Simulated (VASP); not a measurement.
Runs of VASP 6.6.1 on NaMgF3. It takes space group Amm2 (No. 38, orthorhombic). Conventional cell: a = 3.951 Å, b = 5.587 Å, c = 5.587 Å, α = 90.00°, β = 90.00°, γ = 90.00°. Na (site symmetry mm2) has 12 F at 2.79 Å and 2 Mg at 3.07 Å as nearest neighbours. Mg (site symmetry mm2) is surrounded by 2 F at 1.69 Å. F (site symmetry mm2) has 2 Mg at 2.03 Å as nearest neighbours. Around F (site symmetry m) lie 1 Mg at 1.69 Å. The cell comes from a database or a generator and needn't be the stable form of this composition.

```tsv
cell	gap on the mesh (eV)	pressure (GPa)	largest force (eV/Å)
atom 2 (Mg) moved by (-0.450, +0.000) A along [1 1 0] and z	(d)	1.6	5.66
atom 2 (Mg) moved by (-0.225, -0.450) A along [1 1 0] and z	5.30	5.7	(c)
atom 2 (Mg) moved by (+0.000, -0.225) A along [1 1 0] and z	5.53	(a)	3.00
atom 2 (Mg) moved by (-0.450, -0.450) A along [1 1 0] and z	(b)	8.3	7.42
```

Alike in all rows: task single point; level LDA; potentials or basis VASP PAW LDA potentials, release 64 (Na_pv, Mg, F); no spin polarisation; k mesh 6 × 6 × 6; cutoff (eV) 520; smearing gaussian 0.05 eV.

Fill in the values left out.

(a) -5.0; (b) 5.33; (c) 10.59; (d) 5.46.

Caveats: forces of over 1 eV/Å show positions far from the minimum, so gaps and moduli don't describe the material at rest.

A k mesh can miss the band edges.

Timing: 4 timed runs behind this (LDA single point; inputs of 5 atoms) needed 54 s to 1.9 min of wall time each, on one MPI rank of AMD EPYC 7R13 (Zen 3). Launch command: `mpirun -np 1 vasp_std > vasp.out`. The hosts were shared with other jobs.
